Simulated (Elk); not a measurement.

```yaml
crystal:
  lattice:
    - [3.26200, 0.00000, 0.00000]
    - [0.00000, 3.26200, 0.00000]
    - [0.00000, 0.00000, 3.26200]
  atoms:
    - { symbol: Zr, position: [0.50000, 0.50000, 0.50000] }
    - { symbol: Ru, position: [0.00000, 0.00000, 0.00000] }
```

Atoms are numbered in the order listed.

The cell is the one relaxed in the Materials Project (mp-214), not relaxed further here; entries there can be hypothetical.

Sphere radii of the base run: Zr 2.46, Ru 2.46 bohr.

Level of theory: DFT, PBE, all-electron APW+lo, Dirac cores, scalar-relativistic bands (Elk 11.2.3 with local patches).

Numerical set-up: a Γ-centred 10×10×10 k mesh, Fermi–Dirac smearing of 0.0272 eV, R·Kmax = 8 on the mean sphere radius, lmax = 10, no spin polarisation; no run of a second program bears this one out, and levels, gaps and moments can depend on Elk's basis and start. One setting is then changed at a time.

```
    relativity and nucleus  free energy less the base's (meV/atom)  Zr1 1s below the Fermi level (eV)  charge in the sphere of Zr1 (e)  loops  basis size at Γ
           as above (base)                                     0.0                           17811.62                           37.673     19              178
speed of light scaled by 2                                 1516168                                  ?                           37.696     19              178
speed of light scaled by 5                                       ?                           17429.85                           37.704     18              178
```

**Question.** Give the missing entry: row "speed of light scaled by 2", column "Zr1 1s below the Fermi level (eV)".

**Answer.** 17510.65.

**Question.** What belongs in the row "speed of light scaled by 5", column "free energy less the base's (meV/atom)"?

**Answer.** 1921777.

Timing: 3 timed runs behind this (inputs of 2 atoms) needed 30 to 49 s of wall time each, on one thread of Arm Neoverse V2 (where recorded). Launch command of the longest: `OMP_NUM_THREADS=1 elk`. Some hosts were shared, so the times are rough.
